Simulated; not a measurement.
# Calculated with an electronic-structure code: Cs2MnS2, settings compared

input.yaml:

```yaml
crystal:
  lattice:
    - [0.0, 0.0, 6.376882]
    - [7.545083, 0.0, 0.0]
    - [3.772541, 6.850625, -3.188441]
  atoms:
    - { symbol: Mn, position: [0.25, 0.0, 0.0] }
    - { symbol: Mn, position: [0.75, 0.0, 0.0] }
    - { symbol: S, position: [0.9047, 0.2732, 0.8094] }
    - { symbol: S, position: [0.0953, 0.7268, 0.1906] }
    - { symbol: S, position: [0.5953, 0.0826, 0.1906] }
    - { symbol: S, position: [0.4047, 0.9174, 0.8094] }
    - { symbol: Cs, position: [0.1504, 0.1924, 0.3008] }
    - { symbol: Cs, position: [0.8496, 0.8076, 0.6992] }
    - { symbol: Cs, position: [0.3496, 0.4932, 0.6992] }
    - { symbol: Cs, position: [0.6504, 0.5068, 0.3008] }
  symmetry: { tolerance: 0.0003 }
kpoints:
  mp_grid: { grid: [3, 3, 3], shift: [0, 0, 0] }
magnetization:
  spin_polarized: false
scf:
  occupations: { method: fermi_dirac }
hamiltonian:
  pseudopotentials: { kind: paw }
  xc: pbe
basis:
  ecutwfc: 420
output:
  forces: true
  stress: true
  eigenvalues: true
  write_density: true
  write_potential: true
  elf: true
  volumetric_format: npy
```

Launch command:

```bash
dft run input.yaml --threads 1 --pin off --max-ram 2560MiB --backend cpu --events-out ev --progress --plain --runs-dir out
```

Origin of the cell: a database entry, scaled a little.

The smearing width isn't typed, so it takes its default of 0.1 eV.

Output of this run (shortened):

```
SCF iter   1: F=—  HF=-34094.641301 eV  Δρ=1.93e-3  dr2=1.57e-2
SCF iter   2: F=—  HF=-34094.649649 eV  Δρ=1.25e-3  dr2=2.20e-3
SCF iter   3: F=—  HF=-34094.649297 eV  Δρ=4.62e-4  dr2=3.62e-4
SCF iter   4: F=—  HF=-34094.649272 eV  Δρ=3.30e-4  dr2=1.26e-4
SCF iter   5: F=—  HF=-34094.649257 eV  Δρ=1.56e-4  dr2=2.80e-5
SCF iter   6: F=—  HF=-34094.649259 eV  Δρ=4.24e-5  dr2=2.73e-6
SCF iter   7: F=—  HF=-34094.649259 eV  Δρ=8.97e-6  dr2=2.01e-7
SCF iter   8: F=-34094.649259 eV  HF=-34094.649259 eV  Δρ=4.06e-6  dr2=6.19e-8
SCF 1 converged in 8 iterations: F = -34094.649259 eV  dr2 = 6.19e-8
SCF converged after 8 iterations
Free energy (F): -34094.649259 eV
Harris-Foulkes:  -34094.649259 eV  (|F-HF|=1.82e-8)
Internal energy: -34094.198033 eV  (E = F + TS)
E sigma→0 (E₀):  -34094.423646 eV
Entropy (-TS):   -0.451226 eV (-45.123 meV/atom)
Fermi energy:    6.804113 eV
--- Per-component energies (eV) ---
  E_band       = -878.594169
  E_kinetic    = 1601.551474
  E_local      = -8807.142837  (includes V_loc(G=0)·N_el)
  E_nonlocal   = 723.730031
  E_hartree    = 3726.770472
  E_xc         = -1309.826588
  E_vxc        = -1142.261710  (∫ρ·V_xc dr)
  E_paw        = -25271.884339  (= ΣΔE_a)
  E_vpaw       = -707.990374  (= ΣTr[D̂ρ^β])
  E_aug_tail   = -0.000018  (compensation charges beyond the density's cutoff)
  E_ewald      = -4757.396227
  E_smearing   = -0.451226  (= −TS)
  Σ components = -34094.649259   (vs F -34094.649259, Δ=0.00e0)
--- Forces (eV/Å), atoms counted from 1 ---
  atom   1  Mn     0.000000    -0.000000     0.000000
  atom   2  Mn     0.000000     0.000000     0.000000
  atom   3  S     -1.317515     1.289525     0.000000
[… 2 lines left out …]
  atom   6  S      1.317515     1.289526     0.000000
  atom   7  Cs    -0.082417    -0.113283    -0.000000
  atom   8  Cs     0.082417     0.113283    -0.000000
  atom   9  Cs    -0.082417     0.113283     0.000000
  atom  10  Cs     0.082417    -0.113283     0.000000
  max |Σ_I F_I| component: 4.44e-16 eV/Å
--- Stress (GPa, compression-positive) ---
       -3.260369      -0.000000       0.000000
       -0.000000      -2.678248       0.000000
        0.000000       0.000000      -6.209426
  P = ⅓ Tr σ = -4.0493 GPa (-40.493 kbar)
```

The same input was run again with these changes:

1. `scf.algorithm` default → direct_min; `total_charge` default → 1
2. `scf.mixing.algorithm` default → anderson; `scf.mixing.beta` default → 0.05
3. `magnetization` { spin_polarized: false } → { spin_polarized: true } (starts: ferro); `scf.occupations.method` fermi_dirac → tetrahedron_uncorrected; `scf.eigensolver.kind` default → davidson; typed moments: Mn1 2, Mn2 1, S3 3, S4 1, S5 2, S6 2, Cs7 1, Cs8 3, Cs9 1, Cs10 2
4. `scf.occupations.method` fermi_dirac → gaussian; `scf.occupations.width` default → 0.001; `scf.initial_density.chi_scale` default → 0.0; `scf.lower_state_search` default → "off"

```json
{"run": "base", "end": "converged", "SCF iterations": "8", "P (GPa)": "-4.05", "max force component (eV/Å)": "1.318", "gap on mesh (eV)": "–", "moment (μB)": "–", "ΔE(σ→0) (meV/atom)": "0"}
{"run": "1", "end": "converged", "SCF iterations": "8", "P (GPa)": "–", "max force component (eV/Å)": "1.743", "gap on mesh (eV)": "–", "moment (μB)": "–", "ΔE(σ→0) (meV/atom)": "–"}
{"run": "2", "end": "converged", "SCF iterations": "13", "P (GPa)": "-4.05", "max force component (eV/Å)": "1.318", "gap on mesh (eV)": "–", "moment (μB)": "–", "ΔE(σ→0) (meV/atom)": "0.00"}
{"run": "3", "end": "converged", "SCF iterations": "17", "P (GPa)": "0.39", "max force component (eV/Å)": "0.152", "gap on mesh (eV)": "1.16", "moment (μB)": "10.00", "ΔE(σ→0) (meV/atom)": "-422.17"}
{"run": "4", "end": "converged", "SCF iterations": "14", "P (GPa)": "-4.29", "max force component (eV/Å)": "1.363", "gap on mesh (eV)": "none", "moment (μB)": "–", "ΔE(σ→0) (meV/atom)": "0.73"}
```

Energies are compared only where functional, datasets, charge and starting cell are the same.

Caveats of the base run: no spin polarisation, so a magnetic state may lie lower; the k mesh is coarse if the cell is a metal.

Run 1: charged cell with a uniform background, whose pressure depends on convention.
Run 3: one start, so the magnetic state may not be the lowest.

Time of the base run: 8.2 s on 1 thread of Intel(R) Xeon(R) Platinum 8559C (Emerald Rapids) (shared host), peak memory 0.62 GiB, from the program's own first density.
